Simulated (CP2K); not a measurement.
Sn2Pt:

```
Pt Sn
1.0
     4.54316    0.00000    0.00000
     2.27158    3.93449    0.00000
     2.27158    1.31150    3.70948
Pt Sn
1 2
Direct
  0.00000 0.00000 0.00000
  0.75000 0.75000 0.75000
  0.25000 0.25000 0.25000
```

* Program: CP2K 2026.2
* Task: single point
* Functional: PBE
* Potentials or basis: POTENTIAL_UZH Pt GTH-PBE-q18, Sn GTH-PBE-q4; TZVP-MOLOPT-PBE-GTH basis
* Density cutoff: 6123 eV
* k mesh: 7 × 7 × 7
* Occupations: fermi-dirac, width 0.05 eV
* Spin: no spin polarisation

On this cell: pressure 8.3 GPa; largest force zero by symmetry; band gap on the k mesh none (metal or under the smearing width).

The same run follows on a disturbed copy (atoms moved at random, drawn with an rms of 0.05 Å):

```
Pt Sn
1.0
     4.54316    0.00000    0.00000
     2.27158    3.93449    0.00000
     2.27158    1.31150    3.70948
Pt Sn
1 2
Direct
  0.00399 0.99779 0.99208
  0.74753 0.74484 0.75776
  0.24811 0.24053 0.26066
```

Task: What changes?

Result: The energy (extrapolated to zero smearing) moves by +6.0 meV/atom; pressure 8.5 GPa; largest force 0.546 eV/Å; band gap on the k mesh none (metal or under the smearing width).

Forces in eV/Å, atoms in the order of the input:
```
Pt  -0.006  0.026  0.546
Sn   0.000 -0.084 -0.182
Sn   0.006  0.058 -0.364
```

Stress tensor (GPa, compression positive):
```
8.47 0.01 0.01
0.01 8.03 0.15
0.01 0.15 8.98
```

Caveats: the basis of atomic orbitals isn't converged, which shifts pressures, moduli and gaps.

Of two timed runs behind this (PBE single point; inputs of 3 atoms), the shorter needed 44 s of wall time and the longer 66 s, on one thread of Arm Neoverse V1. Launch command: `OMP_NUM_THREADS=1 cp2k.psmp -i sn2pt_scf.inp -o sn2pt_scf.out`. The hosts were shared, so the times are rough.
